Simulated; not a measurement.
A (001) slab of SrAl₄ (I4/mmm (No. 139)), 8 planes, outer planes Sr (top) and Al (bottom), with 10 atoms (Sr2Al8) in a surface cell of A = 19.882 Å², as cut from the bulk:

```yaml
crystal:
  lattice:
    - [4.45889, 0.00000, 0.00000]
    - [0.00000, 4.45889, 0.00000]
    - [0.00000, 0.00000, 24.94905]
  atoms:
    - { symbol: Al, position: [0.50000, 0.50000, 0.30061] }
    - { symbol: Al, position: [0.50000, 0.00000, 0.36097] }
    - { symbol: Al, position: [0.00000, 0.50000, 0.36097] }
    - { symbol: Al, position: [0.00000, 0.00000, 0.42133] }
    - { symbol: Sr, position: [0.50000, 0.50000, 0.47378] }
    - { symbol: Al, position: [0.00000, 0.00000, 0.52622] }
    - { symbol: Al, position: [0.00000, 0.50000, 0.58658] }
    - { symbol: Al, position: [0.50000, 0.00000, 0.58658] }
    - { symbol: Al, position: [0.50000, 0.50000, 0.64694] }
    - { symbol: Sr, position: [0.00000, 0.00000, 0.69939] }
```

These are results of DFT PBE, scalar-relativistic, plane waves, PAW, not measurements. Settings: cutoff 420 eV, Γ-centred mesh 8×8×1 on the computed 10-atom cell, Gaussian smearing of 0.10 eV; no spin polarisation. The cell repeats along c with a dipole correction in the vacuum.

Against the same 10 atoms in the bulk, the slab as cut lies 2.606 eV higher and the relaxed slab 2.486 eV higher.

**Question.** Work out the surface energy before and after relaxation.

**Answer.** The slab has two faces, so γ = (E_slab − N·E_bulk)/(2A), the mean of both. As cut: 2.606/(2 × 19.882) = 0.0655 eV/Å², and 1 eV/Å² = 16.02 J/m², so γ = 1.05 J/m². Relaxed: 2.486/(2 × 19.882) = 0.0625 eV/Å² = 1.00 J/m². Relaxation recovers 5 % of the cost of cutting.

**Question.** What is the ideal work of this cut, per area?

**Answer.** Griffith's ideal work is 2γ: 2.10 J/m² if the new faces stay rigid, 2.00 J/m² if they relax. Other cuts parallel to this plane can cost less. One thickness was run, 8 planes, so γ can still shift with it.

Wall-clock times, where recorded: PBE single point (2 runs, 5 to 10 atoms), 11 to 21 s each on one thread (processor not recorded); PBE cell relaxation (5 atoms), 37 s on one thread of Intel Xeon 6975P-C (Granite Rapids); PBE relaxation (10 atoms), 1.8 min on one thread (processor not recorded). Each time covers all that its run computed. Some hosts were shared, and the program was a development build.
